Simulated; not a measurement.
**Si3N4: elastic constants**

The task, for Si3N4: relax the cell, relax to small forces and stress and get the elastic tensor.

Method: DFT PBE, scalar-relativistic, plane waves, PAW.

**What was measured.**

“Elastic and structural instability of cubic Sn3N4 and C3N4 under pressure”, 2010, arxiv:1003.2387 quotes, for a powder of Si3N4: bulk modulus 308 ± 5 GPa; lattice constant a 7.7381 ± 0.0002 Å.

How close the calculation comes is told below.

### Step 1. Starting point

It takes space group Fd-3m (No. 227, cubic). The conventional cell has a = 7.787 Å, b = 7.787 Å, c = 7.787 Å, α = 90.00°, β = 90.00°, γ = 90.00°. Si (site symmetry -3m) has 6 N at 1.89 Å as nearest neighbours. Si (site symmetry -43m) has 4 N at 1.79 Å as nearest neighbours. N (site symmetry 3m) has 4 Si at 1.79 to 1.89 Å as nearest neighbours.

As a file:

```cif
data_structure
_symmetry_space_group_name_H-M 'P 1'
_symmetry_Int_Tables_number 1
_cell_length_a 5.5065
_cell_length_b 5.5065
_cell_length_c 5.5065
_cell_angle_alpha 60.000
_cell_angle_beta 60.000
_cell_angle_gamma 60.000
_cell_volume 118.07
loop_
_atom_site_label
_atom_site_type_symbol
_atom_site_fract_x
_atom_site_fract_y
_atom_site_fract_z
_atom_site_occupancy
Si1 Si 0.12500 0.12500 0.62500 1
Si2 Si 0.12500 0.62500 0.12500 1
Si3 Si 0.62500 0.12500 0.12500 1
Si4 Si 0.12500 0.12500 0.12500 1
Si5 Si 0.75000 0.75000 0.75000 1
Si6 Si 0.50000 0.50000 0.50000 1
N1 N 0.36756 0.36756 0.36756 1
N2 N 0.35269 0.88244 0.88244 1
N3 N 0.88244 0.88244 0.35269 1
N4 N 0.88244 0.35269 0.88244 1
N5 N 0.36756 0.36756 0.89731 1
N6 N 0.36756 0.89731 0.36756 1
N7 N 0.88244 0.88244 0.88244 1
N8 N 0.89731 0.36756 0.36756 1
```

Source of the structure: the Materials Project (structure only).

### Step 2. Probe: one point at the start

Input file input.yaml:

```yaml
crystal:
  lattice:
    - [0.0, 3.893718, 3.893718]
    - [3.893718, 0.0, 3.893718]
    - [3.893718, 3.893718, 0.0]
  atoms:
    - { symbol: Si, position: [0.125, 0.125, 0.625] }
    - { symbol: Si, position: [0.125, 0.625, 0.125] }
    - { symbol: Si, position: [0.625, 0.125, 0.125] }
    - { symbol: Si, position: [0.125, 0.125, 0.125] }
    - { symbol: Si, position: [0.75, 0.75, 0.75] }
    - { symbol: Si, position: [0.5, 0.5, 0.5] }
    - { symbol: "N", position: [0.367563, 0.367563, 0.367563] }
    - { symbol: "N", position: [0.352689, 0.882437, 0.882437] }
    - { symbol: "N", position: [0.882437, 0.882437, 0.352689] }
    - { symbol: "N", position: [0.882437, 0.352689, 0.882437] }
    - { symbol: "N", position: [0.367563, 0.367563, 0.897311] }
    - { symbol: "N", position: [0.367563, 0.897311, 0.367563] }
    - { symbol: "N", position: [0.882437, 0.882437, 0.882437] }
    - { symbol: "N", position: [0.897311, 0.367563, 0.367563] }
basis:
  ecutwfc: 420
kpoints:
  mp_grid: { grid: [4, 4, 4] }
hamiltonian:
  xc: pbe
scf:
  occupations: { method: gaussian, width: 0.1 }
output:
  forces: true
  stress: true
  eigenvalues: true
```

Command:

```bash
$ dft run input.yaml --threads 4 --pin off --max-ram 10240MiB --backend cpu --events-out ev --progress --plain --runs-dir out
```

The log of the run, cut to the lines that bear on the results:

```text
[...]
SCF converged after 6 iterations
Free energy (F): -6899.797442 eV
[...]
E sigma→0 (E₀):  -6899.797442 eV
Fermi energy:    12.640202 eV
[...]
--- Forces (eV/Å), atoms counted from 1 ---
  atom   1  Si     0.00000000     0.00000000     0.00000000
  atom   2  Si     0.00000000     0.00000000    -0.00000000
  atom   3  Si     0.00000000     0.00000000     0.00000000
  atom   4  Si     0.00000000     0.00000000    -0.00000000
  atom   5  Si     0.00000000    -0.00000000     0.00000000
  atom   6  Si    -0.00000000     0.00000000     0.00000000
  atom   7  N     -0.00620766    -0.00620766    -0.00620766
  atom   8  N      0.00620766    -0.00620766    -0.00620766
[...]
--- Stress (GPa, compression-positive) ---
        0.199653       0.000000      -0.000000
        0.000000       0.199653      -0.000000
       -0.000000      -0.000000       0.199653
  P = ⅓ Tr σ = 0.1997 GPa (1.997 kbar)
--- Band table (eV; the first three rows and the last of 8) ---
[...]
```

Run time: 1.1 s. Hardware: 4 threads of Arm Neoverse V1, shared host; peak memory 0.44 GiB.

The probe gives pressure 0.2 GPa, largest force 0.01 eV/Å, gap on this mesh 3.37 eV. By this gap the next run takes a mesh of 6×6×6 and a smearing of 0.02 eV.

### Step 3. Full relaxation

Changes to input.yaml since step 2:

```diff
@@ -23,3 +23,3 @@
 kpoints:
-  mp_grid: { grid: [4, 4, 4] }
+  mp_grid: { grid: [6, 6, 6] }
 hamiltonian:
@@ -27,3 +27,3 @@
 scf:
-  occupations: { method: gaussian, width: 0.1 }
+  occupations: { method: gaussian, width: 0.02 }
 output:
@@ -32 +32,6 @@
   eigenvalues: true
+relax:
+  adjacent_minimum: "off"
+  f_tol: 0.005
+  max_steps: 80
+  cell: { stress_tol: 0.05 }
```

Command:

```bash
$ dft run input.yaml --threads 4 --pin off --max-ram 10240MiB --backend cpu --events-out ev --progress --plain --runs-dir out
```

The log of the run:

```text
Warning: RAYON_NUM_THREADS=4 ignored (pool sized by the plan → 4); use --threads N
Engine: dft, aarch64-unknown-linux-gnu
Pseudopotentials: kind: paw
Pseudopotential: Si, paw, valence charge 4, recommended cutoff 420 eV (normal), Si.paw
Pseudopotential: N, paw, valence charge 5, recommended cutoff 420 eV (normal), N.paw
Functional definition: PBE
  parameter kappa = 0.804
  parameter beta = 0.06672455060314922
  exchange = pbe_x(kappa = kappa, mu = beta*pi^2/3)
  correlation = pbe_c(beta = beta)
Crystal: 14 atoms, lattice volume = 118.066 Å³
Basis set: ecut = 420 eV, 2277 PW (Γ), exchange–correlation on 80×80×80 points (8 copies of the dense FFT grid, shifted against one another)
Bands: 46, of which v1, the nominal top of the filled ones, is band 32 counted from 1 (31 counted from 0)
Symmetry: 48 space group operations
Space group: Fd-3m (ITA 227), of the structure as read, at distance tolerance 4.9e-5 Å
k-points: 16 of 216
Non-local potential: Si, projectors of the file, l = 0: 2, l = 1: 2, l = 2: 2
Non-local potential: N, projectors of the file, l = 0: 2, l = 1: 2, l = 2: 1
PAW form: soft (Blöchl's): semilocal exchange-correlation on the pseudo side does not see the compensation charge
PAW one-centre angular grid: Si, 110 points (default); XC on 64 Gauss nodes
PAW one-centre angular grid: N, 110 points (default); XC on 64 Gauss nodes
Initial density: superposition of atomic densities (neutral atoms: chi_scale 0, normalization atom), corrected by the library's trained network
Initial wavefunctions: pseudopotential atomic-orbital guess
Functional: x = pbe(κ = 0.804, μ = 0.2195149727645171), c = pbe(β = 0.06672455060314922)
SCF iter   1: F=—  HF=-6899.814258 eV  |F-HF|=—  |Δ(HF+E_count)|=         —  Δρ=4.04e-3  dr2=3.36e-2  ethr=1.77e-3  ⟨swp⟩=10.1  Hψ=4097  notcnv=0  defer=12
preconditioner: auto → Resta (q_TF=auto, 2.464 Å⁻¹)  ε∞=4.4  [insulator: Δε(μ)=3.338 eV  Ē_g=14.869 eV  σ=0.020 eV  W_gap=1.00  n_scr=26 (ndim 8)  ℏωp=27.3 eV  f_vac=0.000  D(μ)=0.00/eV (n_scr^D=0)  ε∞_Penn≈4.4]
SCF iter   2: F=—  HF=-6899.801202 eV  |F-HF|=—  |Δ(HF+E_count)|=   1.31e-2  Δρ=1.67e-3  dr2=5.42e-3  ethr=5.26e-5  ⟨swp⟩=3.2  Hψ=1288  notcnv=0  defer=130
SCF iter   3: F=—  HF=-6899.800660 eV  |F-HF|=—  |Δ(HF+E_count)|=   5.42e-4  Δρ=4.51e-4  dr2=1.37e-4  ethr=8.47e-6  ⟨swp⟩=2.1  Hψ=1062  notcnv=0  defer=130
SCF iter   4: F=—  HF=-6899.800722 eV  |F-HF|=—  |Δ(HF+E_count)|=   6.21e-5  Δρ=1.54e-4  dr2=1.72e-5  ethr=2.14e-7  ⟨swp⟩=2.8  Hψ=1137  notcnv=0  defer=130
SCF iter   5: F=—  HF=-6899.800646 eV  |F-HF|=—  |Δ(HF+E_count)|=   7.67e-5  Δρ=1.85e-5  dr2=2.90e-7  ethr=2.68e-8  ⟨swp⟩=2.3  Hψ=1111  notcnv=0  defer=130
SCF iter   6: F=-6899.800646 eV  HF=-6899.800646 eV  |F-HF|=1.40e-9  |Δ(HF+E_count)|=   2.57e-7  Δρ=4.36e-6  dr2=2.03e-8  ethr=1.56e-10  ⟨swp⟩=12.9  Hψ=3943  notcnv=0
SCF 1 converged in 6 iterations: F = -6899.800646 eV  dr2 = 2.03e-8
relax step   1: F+E_penalty+E_count = -6899.80064585 eV  Δ(F+E_penalty+E_count) = +0.000e0 eV  max|allowed force component| = 5.908e-3 eV/Å  Δτ_max = 0.0000 Å  P = +0.200 GPa  Ω = 118.066 Å³  (6 SCF iters, dr2 threshold 1.00e-7 eV, accepted)
Crystal: 14 atoms, lattice volume = 118.105 Å³
Initial density: handed on by an earlier stage of this run
Initial wavefunctions: those handed on with the density
iter 1 solved again at ethr=1.50e-8 eV; its pass at ethr=3.10e-3 eV (dr2=9.59e-6 eV) is discarded
SCF iter   1: F=—  HF=-6899.800624 eV  |F-HF|=—  |Δ(HF+E_count)|=         —  Δρ=9.19e-5  dr2=9.57e-6  ethr=1.50e-8  ⟨swp⟩=1.9  Hψ=2159  notcnv=0
preconditioner: auto → Resta (q_TF=auto, 2.463 Å⁻¹)  ε∞=4.4  [insulator: Δε(μ)=3.343 eV  Ē_g=14.868 eV  σ=0.020 eV  W_gap=1.00  n_scr=26 (ndim 8)  ℏωp=27.3 eV  f_vac=0.000  D(μ)=0.00/eV (n_scr^D=0)  ε∞_Penn≈4.4]
SCF iter   2: F=—  HF=-6899.800539 eV  |F-HF|=—  |Δ(HF+E_count)|=   8.59e-5  Δρ=2.55e-5  dr2=6.42e-7  ethr=1.50e-8  ⟨swp⟩=2.1  Hψ=1067  notcnv=0
SCF iter   3: F=—  HF=-6899.800538 eV  |F-HF|=—  |Δ(HF+E_count)|=   1.41e-7  Δρ=1.09e-5  dr2=1.03e-7  ethr=1.56e-10  ⟨swp⟩=7.1  Hψ=3158  notcnv=0
SCF iter   4: F=-6899.800538 eV  HF=-6899.800538 eV  |F-HF|=1.34e-9  |Δ(HF+E_count)|=   1.40e-9  Δρ=1.56e-6  dr2=2.31e-9  ethr=1.56e-10  ⟨swp⟩=4.2  Hψ=2100  notcnv=0
SCF 2 converged in 4 iterations: F = -6899.800538 eV  dr2 = 2.31e-9
relax step   2: F+E_penalty+E_count = -6899.80053838 eV  Δ(F+E_penalty+E_count) = +1.075e-4 eV  max|allowed force component| = 2.969e-3 eV/Å  Δτ_max = 0.0001 Å  P = +0.105 GPa  Ω = 118.105 Å³  energy of the carried Pulay correction = -1.530e-4 eV  (4 SCF iters, dr2 threshold 9.97e-8 eV, accepted)
Crystal: 14 atoms, lattice volume = 118.148 Å³
iter 1 solved again at ethr=1.91e-8 eV; its pass at ethr=3.10e-3 eV (dr2=1.22e-5 eV) is discarded
SCF iter   1: F=—  HF=-6899.800473 eV  |F-HF|=—  |Δ(HF+E_count)|=         —  Δρ=1.03e-4  dr2=1.22e-5  ethr=1.91e-8  ⟨swp⟩=1.9  Hψ=2159  notcnv=0
preconditioner: auto → Resta (q_TF=auto, 2.463 Å⁻¹)  ε∞=4.4  [insulator: Δε(μ)=3.341 eV  Ē_g=14.863 eV  σ=0.020 eV  W_gap=1.00  n_scr=26 (ndim 8)  ℏωp=27.3 eV  f_vac=0.000  D(μ)=0.00/eV (n_scr^D=0)  ε∞_Penn≈4.4]
SCF iter   2: F=—  HF=-6899.800387 eV  |F-HF|=—  |Δ(HF+E_count)|=   8.65e-5  Δρ=2.86e-5  dr2=8.47e-7  ethr=1.90e-8  ⟨swp⟩=2.1  Hψ=1066  notcnv=0
SCF iter   3: F=—  HF=-6899.800387 eV  |F-HF|=—  |Δ(HF+E_count)|=   1.41e-7  Δρ=1.29e-5  dr2=1.54e-7  ethr=1.32e-9  ⟨swp⟩=2.0  Hψ=1126  notcnv=0
SCF iter   4: F=-6899.800387 eV  HF=-6899.800387 eV  |F-HF|=2.10e-9  |Δ(HF+E_count)|=   1.18e-8  Δρ=1.77e-6  dr2=3.02e-9  ethr=4.30e-11  ⟨swp⟩=3.5  Hψ=2941  notcnv=0
SCF 3 converged in 4 iterations: F = -6899.800387 eV  dr2 = 3.02e-9
relax step   3: F+E_penalty+E_count = -6899.80038661 eV  Δ(F+E_penalty+E_count) = +1.518e-4 eV  max|allowed force component| = 1.690e-5 eV/Å  Δτ_max = 0.0001 Å  P = -0.000 GPa  Ω = 118.148 Å³  energy of the carried Pulay correction = -3.218e-4 eV  (4 SCF iters, dr2 threshold 2.75e-8 eV, accepted)
Initial wavefunctions: pseudopotential atomic-orbital guess (no wavefunctions were taken with the density)
iter 1 solved again at ethr=1.82e-7 eV; its pass at ethr=3.10e-3 eV (dr2=1.16e-4 eV) is discarded
SCF iter   1: F=—  HF=-6899.800791 eV  |F-HF|=—  |Δ(HF+E_count)|=         —  Δρ=5.94e-6  dr2=1.31e-8  ethr=1.82e-7  ⟨swp⟩=5.0  Hψ=6413  notcnv=0
eigensolver tolerance schedule: the retry pair's looser diagonalisation over-reported the residual by 8852.81 of it (diagonalisation noise at 1.08 of the residual, at the tolerance the schedule requests for it); recorded, not acted on — ethr = c·dr2/N_el stays at c = 1.0e-1
preconditioner: auto → Resta (q_TF=auto, 2.463 Å⁻¹)  ε∞=4.4  [insulator: Δε(μ)=3.342 eV  Ē_g=14.864 eV  σ=0.020 eV  W_gap=1.00  n_scr=26 (ndim 8)  ℏωp=27.3 eV  f_vac=0.000  D(μ)=0.00/eV (n_scr^D=0)  ε∞_Penn≈4.4]
SCF iter   2: F=—  HF=-6899.800710 eV  |F-HF|=—  |Δ(HF+E_count)|=   8.13e-5  Δρ=2.78e-6  dr2=3.45e-9  ethr=2.05e-11  ⟨swp⟩=3.0  Hψ=1688  notcnv=0
SCF iter   3: F=—  HF=-6899.800710 eV  |F-HF|=—  |Δ(HF+E_count)|=   3.02e-9  Δρ=1.45e-6  dr2=8.80e-10  ethr=5.38e-12  ⟨swp⟩=2.0  Hψ=1123  notcnv=0
SCF iter   4: F=-6899.800710 eV  HF=-6899.800710 eV  |F-HF|=4.55e-12  |Δ(HF+E_count)|=   1.50e-9  Δρ=2.19e-7  dr2=4.54e-11  ethr=1.00e-12  ⟨swp⟩=5.6  Hψ=3263  notcnv=0
SCF 4 converged in 4 iterations: F = -6899.800710 eV  dr2 = 4.54e-11
relax step   4: F+E_penalty+E_count = -6899.80070997 eV  Δ(F+E_penalty+E_count) = -3.234e-4 eV  max|allowed force component| = 5.635e-5 eV/Å  Δτ_max = 0.0000 Å  P = +0.004 GPa  Ω = 118.148 Å³  stress off target by 4.34e-3 GPa  SCF on the basis re-selected at this cell (its energy is not comparable with the rows above)  (4 SCF iters)
basis re-selected at this cell: Δ(F+E_penalty+E_count) = -3.234e-4 eV, ΔP = +0.004 GPa vs the last step (what re-selecting the basis moved, of the pressure what is left beyond the Pulay correction that the steps carried, after the strain that the cell walked since its last selection, with what the two solves' SCF thresholds leave and, on support functions, any second-order correction that the steps lacked; it is no measure of the basis error at this ecutwfc). This SCF's stress stands 4.34e-3 GPa from its target on what of the cell is left free (relax.cell.stress_tol is 5.00e-2 GPa) and its largest allowed force component is 5.63e-5 eV/Å (relax.f_tol is 5.00e-3 eV/Å): within both
SCF converged after 4 iterations
Free energy (F): -6899.800710 eV
Harris-Foulkes:  -6899.800710 eV  (|F-HF|=4.55e-12)
Internal energy: -6899.800710 eV  (E = F + TS)
E sigma→0 (E₀):  -6899.800710 eV
Fermi energy:    12.640465 eV
--- Per-component energies (eV) ---
  E_band       = 270.750909
  E_kinetic    = 1360.228578
  E_local      = -1484.075002  (includes V_loc(G=0)·N_el)
  E_nonlocal   = 501.649022
  E_hartree    = 491.974892
  E_xc         = -831.423542
  E_vxc        = -919.179279  (∫ρ·V_xc dr)
  E_paw        = -4098.094612  (= ΣΔE_a)
  E_vpaw       = -171.822974  (= ΣTr[D̂ρ^β])
  E_aug_tail   = 0.000852  (compensation charges beyond the density's cutoff)
  E_ewald      = -2840.060898
  E_smearing   = -0.000000  (= −TS)
  E_closure    = -0.000000  (closes the sum)
  Σ components = -6899.800710   (vs F -6899.800710, Δ=0.00e0)
--- Forces (eV/Å), atoms counted from 1 ---
  atom   1  Si     0.00000000    -0.00000000    -0.00000000
  atom   2  Si    -0.00000000    -0.00000000    -0.00000000
  atom   3  Si    -0.00000000    -0.00000000     0.00000000
  atom   4  Si     0.00000000    -0.00000000     0.00000000
  atom   5  Si    -0.00000000    -0.00000000    -0.00000000
  atom   6  Si     0.00000000     0.00000000     0.00000000
  atom   7  N     -0.00005635    -0.00005635    -0.00005635
  atom   8  N      0.00005635    -0.00005635    -0.00005635
  atom   9  N     -0.00005635    -0.00005635     0.00005635
  atom  10  N     -0.00005635     0.00005635    -0.00005635
  atom  11  N      0.00005635     0.00005635    -0.00005635
  atom  12  N      0.00005635    -0.00005635     0.00005635
  atom  13  N      0.00005635     0.00005635     0.00005635
  atom  14  N     -0.00005635     0.00005635     0.00005635
  max |Σ_I F_I| component: 9.82e-17 eV/Å
--- Stress (GPa, compression-positive) ---
        0.004338      -0.000000      -0.000000
       -0.000000       0.004338      -0.000000
       -0.000000      -0.000000       0.004338
  P = ⅓ Tr σ = 0.0043 GPa (0.043 kbar)
--- Band table (eV; the first three rows and the last of 16) ---
  k-point 0: bands = ["-7.7858", "-4.5156", "-3.5962", "-3.5962", "-3.5962", "-2.6382", "-2.6382", "-2.6382", "0.5190", "1.5455", "2.1148", "2.1148", "2.1148", "3.8000", "3.8000", "6.8054", "6.8054", "6.8054", "8.6481", "8.6481", "8.6481", "9.0978", "9.0978", "9.0978", "10.1931", "10.1931", "10.8125", "10.8125", "10.8125", "10.9283", "10.9283", "10.9283", "14.3114", "14.3114", "14.3114", "15.8420", "16.9114", "17.7441", "18.4782", "18.4782", "18.7436", "18.7436", "18.7436", "20.5259", "20.5259", "20.5259"]
  k-point 1: bands = ["-7.6385", "-4.6910", "-3.9160", "-3.5693", "-3.5693", "-2.7497", "-2.7407", "-2.7407", "0.8843", "1.8510", "2.3148", "2.3148", "2.6930", "4.0546", "4.0546", "6.3167", "6.7358", "6.7358", "8.2520", "8.2520", "8.5409", "8.7315", "9.0047", "9.0047", "9.9364", "9.9364", "10.1915", "10.5781", "10.5781", "10.6744", "10.8871", "10.8871", "14.7030", "14.8148", "14.8148", "16.3475", "17.2986", "18.1974", "18.9080", "18.9080", "19.0289", "19.1835", "19.1835", "20.0450", "20.7765", "20.7765"]
  k-point 2: bands = ["-7.2197", "-5.4162", "-4.0841", "-3.4812", "-3.4812", "-3.0309", "-2.9729", "-2.9729", "1.6181", "2.5324", "2.8583", "2.8583", "4.0493", "4.4676", "4.4676", "5.5303", "6.5203", "6.5203", "7.2871", "7.8767", "7.8767", "8.5218", "8.5218", "8.5698", "8.9400", "9.2422", "9.2422", "10.3602", "10.4521", "10.4521", "10.7546", "10.7546", "15.4155", "15.8605", "15.8605", "17.4684", "17.6282", "18.6608", "18.6608", "18.8579", "19.7071", "20.0683", "20.4330", "20.4330", "21.0196", "21.0196"]
  k-point 15: bands = ["-6.0820", "-6.0820", "-4.7868", "-4.7868", "-3.3138", "-3.3138", "-2.6098", "-2.6098", "3.1907", "3.1907", "3.9297", "3.9297", "4.8243", "4.8243", "5.5196", "5.5196", "5.7883", "5.7883", "6.6406", "6.6406", "7.2988", "7.2988", "7.6098", "7.6098", "8.8949", "8.8949", "9.2466", "9.2466", "9.7658", "9.7658", "10.3675", "10.3675", "17.6332", "17.6332", "18.0180", "18.0180", "18.8447", "18.8447", "19.7009", "19.7009", "20.5624", "20.5624", "20.7567", "20.7567", "21.7174", "21.7174"]
--- Relaxed structure (3 steps of the walk, 3 accepted, 1 SCFs on fresh bases) ---
  F+E_penalty+E_count = -6899.80070997 eV   max|allowed force component| = 5.635e-5 eV/Å   (the final SCF, on the basis selected at the relaxed cell)
  cell:  # Å, volume = 118.1476 Å³
    - [-7.643058049343386e-35, 3.894618620408378, 3.894618620408378]
    - [3.894618620408378, 2.4203017156254057e-34, 3.894618620408378]
    - [3.894618620408378, 3.894618620408378, 1.783380211513457e-34]
  atoms:
    - { symbol: Si, position: [0.125, 0.125, 0.625] }
    - { symbol: Si, position: [0.125, 0.625, 0.125] }
    - { symbol: Si, position: [0.625, 0.125, 0.125] }
    - { symbol: Si, position: [0.125, 0.125, 0.125] }
    - { symbol: Si, position: [0.75, 0.75, 0.75] }
    - { symbol: Si, position: [0.5, 0.5, 0.5] }
    - { symbol: N, position: [0.3675422918752995, 0.3675422918752995, 0.3675422918752995] }
    - { symbol: N, position: [0.3526268756258988, 0.8824577081247005, 0.8824577081247004] }
    - { symbol: N, position: [0.8824577081247005, 0.8824577081247005, 0.3526268756258988] }
    - { symbol: N, position: [0.8824577081247005, 0.3526268756258988, 0.8824577081247004] }
    - { symbol: N, position: [0.3675422918752995, 0.3675422918752995, 0.8973731243741014] }
    - { symbol: N, position: [0.3675422918752995, 0.8973731243741014, 0.3675422918752995] }
    - { symbol: N, position: [0.8824577081247005, 0.8824577081247005, 0.8824577081247005] }
    - { symbol: N, position: [0.8973731243741014, 0.3675422918752995, 0.3675422918752995] }
```

Run time: 7.7 s. Hardware: 4 threads of Arm Neoverse V1, shared host; peak memory 0.48 GiB.

Relaxation path:

```csv
step,E - E(step 1) (eV/cell),largest force component (eV/Å),pressure (GPa),volume (Å³)
1,0.0000,0.0059,0.20,118.07
2,0.0001,0.0030,0.10,118.10
3,0.0003,0.0000,0.00,118.15
4,-0.0001,0.0001,0.00,118.15
```

Step 1 is the start. Step 4 repeats the geometry before it on a plane-wave basis chosen anew for that cell, so its energy need not be comparable with the rows above.

|  | before | after | change |
| --- | --- | --- | --- |
| a (Å) | 5.507 | 5.508 | 0.0 % |
| b (Å) | 5.507 | 5.508 | 0.0 % |
| c (Å) | 5.507 | 5.508 | 0.0 % |
| volume (Å³/atom) | 8.43 | 8.44 | +0.1 % |
| shortest distance (Å) | 1.786 | 1.787 | 0.0 % |
| space group (0.01 Å) | Fd-3m | Fd-3m | same |

The run keeps the 48 symmetry operations of the start, so it could not have lowered the symmetry.

[end of part 1 of 2]
